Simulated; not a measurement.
HfCo: pressure against volume per atom

All results are calculated. Periodic Kohn-Sham DFT of a crystal at fixed atoms; pressure and stress are positive in compression; the energy is the free energy less that of spherical unpolarised free atoms; site moments are those in the method's own spheres, positive along +z.

Cell of the first row (space group Pm-3m, No. 221):
```
HfCo
1.0
      3.1000     0.0000     0.0000
      0.0000     3.1000     0.0000
      0.0000     0.0000     3.1000
Hf Co
1 1
Direct
  0.50000 0.50000 0.50000
  0.00000 0.00000 0.00000
```

Settings of every row: method frozen-core PAW; functional PBE; relativity scalar; k mesh 13x13x13; filling fermi-dirac; smearing width 0.08 eV; wave cutoff 420 eV; paw set soft_2.

Atom:
```csv
element,start moment (bohr magneton)
Hf,0
Co,2
```

Limits: no spin-orbit coupling on heavy atoms; with one magnetic atom in the cell only parallel moments are possible.

```csv
row,volume per atom (Å³),pressure (GPa),cell moment (bohr magneton)
1,14.895,10.861,0.708
2,15.362,5.209,0.766
3,15.837,?,?
4,16.312,-3.904,0.869
5,16.787,-7.516,0.906
```

Question: what pressure should row 3 give?

Worked fit of pressure. Take u = (V_r/V)^(2/3) − 1 with V_r = 15.837 Å³ an atom, which is twice the finite (Eulerian) strain; such expansions in the strain, on which the Birch-Murnaghan equation of state is built, carry the rest volume and the bulk modulus. The shown rows have u = 0.04173, 0.02051, -0.01951, -0.03809. Least squares give pressure = 0.2964 + 227.85 × u + 602.74 × u² GPa; a straight line predicts inner rows, each left out in turn, worse (root mean square 0.55 against 0.037 GPa). The rows lie off it by 0.007, -0.014, 0.016, -0.008 (root mean square 0.012 GPa). The pressure vanishes at u = -0.0013, or V = 15.87 Å³ an atom, and there the bulk modulus at fixed shape and fractions is B = −V dP/dV = (2/3)(1 + u) dP/du = 151 GPa. The withheld row has u = 0, so the fit gives 0.2964 + 227.85 × (0) + 602.74 × (0)² = 0.296 GPa.

The calculation gave 0.293 GPa. The fit lies 0.003 GPa (1 % of the value, 0.016 % of the column's range) above it; its largest miss of a shown row is 0.016 GPa.

The other values of row 3: cell moment 0.82 bohr magneton.

Timing: 5 timed runs behind this (inputs of 2 atoms) took 14 to 25 s of wall time each (median 15 s), on one thread (processor not recorded). The program was a development build.
